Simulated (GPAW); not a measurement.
Crystal: Cu3Ge.

```
CELL_PARAMETERS angstrom
2.72837 0.00000 0.00000
-1.36419 2.36284 0.00000
0.00000 0.00000 8.26948
ATOMIC_POSITIONS crystal
Ge 0.00000 0.00000 0.00000
Cu 0.66667 0.33333 0.25769
Cu 0.66667 0.33333 0.74231
Cu 0.00000 0.00000 0.50000
```

The cell comes from a database or a generator and needn't be the stable form of this composition.

| Quantity | Value |
| --- | --- |
| Program | GPAW 26.7.0 |
| Task | relaxation of cell and atoms |
| Functional | PBEsol |
| Dispersion | D4 |
| Potentials or basis | PAW data sets generated in the run's folder for this functional |
| Cutoff | 600 eV |
| Basis | pw |
| k mesh | 7 × 7 × 2 |
| Occupations | fermi-dirac, width 0.05 eV |
| Spin | no spin polarisation |

At the start: pressure -7.4 GPa; volume 13.33 Å³/atom.

Problem. How do energy, volume and symmetry change on relaxing?

Solution. Over 10 steps the energy falls by 20.4 meV/atom and the volume is 12.55 Å³/atom (-5.8 %); space group P-6m2 (No. 187, to 0.05 Å).

The path:
```tsv
step	energy change (eV)	largest force (eV/Å)	pressure (GPa)	volume (Å³)
1	0.0000	0.0512	-7.40	53.31
2	-0.0157	0.0544	-6.69	52.96
3	-0.0766	0.0688	0.96	49.89
4	-0.0779	0.0611	0.10	50.18
5	-0.0782	0.0533	0.05	50.20
6	-0.0803	0.0312	-0.07	50.25
7	-0.0805	0.0364	0.00	50.23
8	-0.0809	0.0373	0.15	50.18
9	-0.0813	0.0275	0.20	50.18
10	-0.0817	0.0094	0.12	50.22
```

Final structure:
```cif
data_structure
_symmetry_space_group_name_H-M 'P 1'
_symmetry_Int_Tables_number 1
_cell_length_a 2.6935
_cell_length_b 2.6935
_cell_length_c 7.9927
_cell_angle_alpha 90.000
_cell_angle_beta 90.000
_cell_angle_gamma 120.000
_cell_volume 50.22
loop_
_atom_site_label
_atom_site_type_symbol
_atom_site_fract_x
_atom_site_fract_y
_atom_site_fract_z
_atom_site_occupancy
Ge1 Ge 0.00000 0.00000 0.00000 1
Cu1 Cu 0.66667 0.33333 0.25534 1
Cu2 Cu 0.66667 0.33333 0.74466 1
Cu3 Cu 0.00000 0.00000 0.50000 1
```

Caveat: the k mesh is coarse (spacing up to 0.38 Å⁻¹), so the values aren't converged; with these Cu and Au data sets, volumes or pressures lay over 1.5 % or 2 GPa off other programs in two to four cells of ten; the real-space grid changes only in steps as the cell moves; pairwise dispersion overbinds metals, which lowers pressure and volume.

Cost: the PBEsol+D4 cell relaxation behind this (4 atoms in its input) took 4.4 min of wall time on one thread of Arm Neoverse V1. The host was shared with other jobs.
